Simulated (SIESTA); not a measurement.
**NaBi under changes of volume**

One of the cells (28.783 Å³/atom); the others are scaled copies at fixed shape and fractional positions:

```
CELL_PARAMETERS angstrom
3.42776 0.00000 0.00000
0.00000 3.42776 0.00000
0.00000 0.00000 4.89937
ATOMIC_POSITIONS crystal
Bi 0.00000 0.00000 0.00000
Na 0.50000 0.50000 0.50000
```

The cell is a database's computed one.

- Program: SIESTA 5.4.2
- Functional: PBE
- Potentials or basis: PseudoDojo 0.4 standard (PBE files)
- Basis: DZP (energy shift 0.002 Ry; radii capped at 9.5 bohr)
- Grid cutoff: 800 Ry
- Energy shift: 0.002 Ry
- k mesh: 8 × 8 × 6
- Occupations: fermi-dirac, width 0.05 eV
- Spin: no spin polarisation

| volume (Å³/atom) | energy over the lowest point (meV/atom) | pressure (GPa) |
| --- | --- | --- |
| 26.525 | 31.18 | 3.9 |
| 27.090 | 19.22 | 2.9 |
| 27.654 | 10.52 | 2.1 |
| 28.783 | ? | ? |
| 29.347 | 0.00 | 0.0 |
| 29.911 | 0.88 | -0.5 |

What does the run at 28.783 Å³/atom give?

Energy over the lowest point 1.10 meV/atom; pressure 0.7 GPa.

Worked out: A Birch-Murnaghan fit of order 3 (a polynomial in V^(-2/3)) to the other rows has its minimum at 29.38 Å³/atom with B0 = V·E''(V) = 30 GPa and B' = 4.8 at fixed shape and positions, which overstates the stiffness. It gives 1.16 meV/atom at 28.783 Å³/atom, against the run's 1.10, and -dE/dV = 0.6 GPa, against 0.7.

Energies are extrapolated to zero smearing.

Caveats: semicore shells carry a single zeta, which can move pressures by several GPa and volumes by a few percent; the basis of atomic orbitals isn't converged, which shifts pressures, moduli and gaps.

Time and hardware: 6 timed runs behind this (PBE single point; inputs of 2 atoms) took 45 to 56 s of wall time each (median 49 s), on one thread of Arm Neoverse V1. Launch command of the longest: `siesta < NaBi.fdf > NaBi.out 2>&1`. The hosts were shared with other jobs.
